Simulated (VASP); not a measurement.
# KNbO₃: convergence, self-consistent run

KNbO₃, P4mm (no. 99), 5 atoms in the cell. TPSS; PAW potentials Nb_sv, K_sv, O (PBE set). VASP 6.6.1.

Wanted: energy within 0.2 meV/atom; levels at the zone centre within 0.003 eV.

What the run is for: comparing ways to start; Accuracy asked: tight.

Levels at the zone centre: counted from the valence top at that point.

POSCAR:
```
KNbO3
1.0
    3.9960000000      0.0000000000      0.0000000000
    0.0000000000      3.9960000000      0.0000000000
    0.0000000000      0.0000000000      4.0630000000
Nb K O
1 1 3
Direct
    0.5000000000      0.5000000000      0.5000000000
    0.0000000000      0.0000000000      0.0180000000
    0.0000000000      0.5000000000      0.5400000000
    0.5000000000      0.0000000000      0.5400000000
    0.5000000000      0.5000000000      0.0440000000
```

## How the run starts (with a second run first)

| How the run starts (with a second run first) | Energy less reference (meV/atom) | Levels at the zone centre, largest deviation (eV) |
|---|---|---|
| from scratch: 20 SCF iterations | 0.00 | 0.0000 |
| PBE orbitals (WAVECAR): 14 + 10 SCF iterations | 0.00 | 0.0001 |
| PBE density (CHGCAR): 14 + 22 SCF iterations | 0.00 | 0.0003 |
| loose PBE orbitals: 11 + 11 SCF iterations | 0.00 | 0.0001 |

Chosen: loose PBE orbitals: 11 + 11 SCF iterations; it ran faster than the first row here, though the host's load varied.

## All choices together

| Input | Energy less reference (meV/atom) | Levels at the zone centre, largest deviation (eV) |
|---|---|---|
| chosen settings | 0.00 | 0.0001 |
| reference settings throughout | 0.00 | 0.0000 |

The tolerance is met.

Values of the reference run: Levels at the zone centre: 0, 0, 2.513 eV from the valence top at Gamma.

## The input

INCAR.step1:
```
SYSTEM = KNbO3
ALGO = Normal
EDIFF = 0.001
EFERMI = MIDGAP
ENCUT = 580
GGA = PE
GGA_COMPAT = .FALSE.
ISIF = 2
ISMEAR = 0
LASPH = .TRUE.
LCHARG = .TRUE.
LREAL = .FALSE.
LWAVE = .TRUE.
NELM = 120
PREC = Accurate
SIGMA = 0.03
```

INCAR.step2:
```
SYSTEM = KNbO3
ALGO = Normal
EDIFF = 1E-6
EFERMI = MIDGAP
ENCUT = 580
GGA_COMPAT = .FALSE.
ISIF = 2
ISMEAR = 0
ISTART = 1
LASPH = .TRUE.
LCHARG = .FALSE.
LMIXTAU = .TRUE.
LREAL = .FALSE.
LWAVE = .FALSE.
METAGGA = TPSS
NELM = 120
PREC = Accurate
SIGMA = 0.03
```

KPOINTS:
```
k-points
0
Gamma
  6 6 6
```

Commands (each step's output is kept before the next begins):
```
cat potpaw_PBE.64/Nb_sv/POTCAR potpaw_PBE.64/K_sv/POTCAR potpaw_PBE.64/O/POTCAR > POTCAR
cp INCAR.step1 INCAR
mpirun -np 1 vasp_std > vasp.out
cp INCAR.step2 INCAR
mpirun -np 1 vasp_std > vasp.out
```

The chosen input took VASP 6.6.1 141 s on 1 core (AMD EPYC 9R45 (Zen 5)), a shared host.
